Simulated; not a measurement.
ZrCl4 on a (101) slab of HfO2 (P4_2/nmc (No. 137)), 10 planes, outer planes O (top) and O (bottom), 1 a cell of 45.4 Å², relaxed and still whole (its atoms last):

```
CELL_PARAMETERS angstrom
7.17473 0.00000 0.00000
0.00000 6.32742 0.00000
0.00000 0.00000 25.43379
ATOMIC_POSITIONS crystal
O 0.25000 0.52675 0.31454
O 0.75000 0.52675 0.31454
O 0.00000 0.95541 0.32676
O 0.50000 0.95541 0.32676
Hf 0.25000 0.82144 0.34970
Hf 0.75000 0.82144 0.34970
Hf 0.00000 0.32144 0.34970
Hf 0.50000 0.32144 0.34970
O 0.25000 0.18747 0.37264
O 0.75000 0.18747 0.37264
O 0.00000 0.61613 0.38485
O 0.50000 0.61613 0.38485
O 0.25188 0.84541 0.43002
O 0.75241 0.84173 0.42932
O 0.99957 0.27800 0.43516
O 0.49803 0.27505 0.43523
Hf 0.24543 0.14631 0.46067
Hf 0.74668 0.14236 0.46028
Hf 0.99995 0.65747 0.46490
Hf 0.50153 0.65696 0.46470
O 0.25020 0.50134 0.48875
O 0.74951 0.49708 0.48874
O 0.00014 0.96084 0.49710
O 0.51097 0.95550 0.49751
Zr 0.09396 0.35377 0.64473
Cl 0.26267 0.47569 0.71683
Cl 0.84617 0.14419 0.67254
Cl 0.29714 0.15558 0.59269
Cl 0.97656 0.64449 0.59944
```

Method: DFT PBE+D3(BJ), scalar-relativistic, plane waves, PAW. Plane waves to 420 eV, a k mesh through Γ of 2×3×1 on the computed 29-atom cell and Gaussian smearing (0.05 eV); no spin polarisation. The cell repeats along c with a dipole correction in the vacuum.

It binds with 0.59 eV a molecule against the clean slab and the free molecule (no zero-point or thermal terms); its shortest contact is Cl–O 3.13 Å. Take first-order desorption with no barrier to adsorption, no reaction on the face and an assumed prefactor of 10^13 s⁻¹.

**Question.** How long does a molecule stay at 300 K?

**Answer.** τ = ν⁻¹·exp(E/k_BT) with k_BT = 0.0259 eV: E/k_BT = 22.8, so τ ≈ 8×10^-4 s. At about one hit a site a second (10⁻⁶ mbar) the coverage is near τ × 1 s⁻¹, so a layer needs roughly 1×10^-3 mbar.

**Question.** Where does its peak lie in a desorption experiment heated at 2 K/s?

**Answer.** The peak obeys E/(k_B·T_p²) = (ν/β)·exp(−E/k_BT_p). Solving gives T_p ≈ 220 K (E/k_BT_p = 31.2). An error of 0.1 eV in E moves it by about 37 K, and larger molecules have larger prefactors, which lowers it.

The reference crystal is a form of HfO2, which isn't its usual structure.

Wall-clock times, where recorded: PBE+D3(BJ) cell relaxation (6 atoms), 6 s; PBE+D3(BJ) single point (3 runs, 5 to 29 atoms), 9.8 to 94 s each; PBE+D3(BJ) relaxation (4 runs, 5 to 29 atoms), 20 s to 77 min each. They ran on 4 threads of various AMD EPYC processors. Launch command of the longest: `dft run input.yaml --threads 4 --pin off --max-ram 10240MiB --backend cpu --events-out ev --progress --plain --runs-dir out`. The times give a sense of scale, and aren't a controlled comparison. The hosts were shared, and the program was a development build.
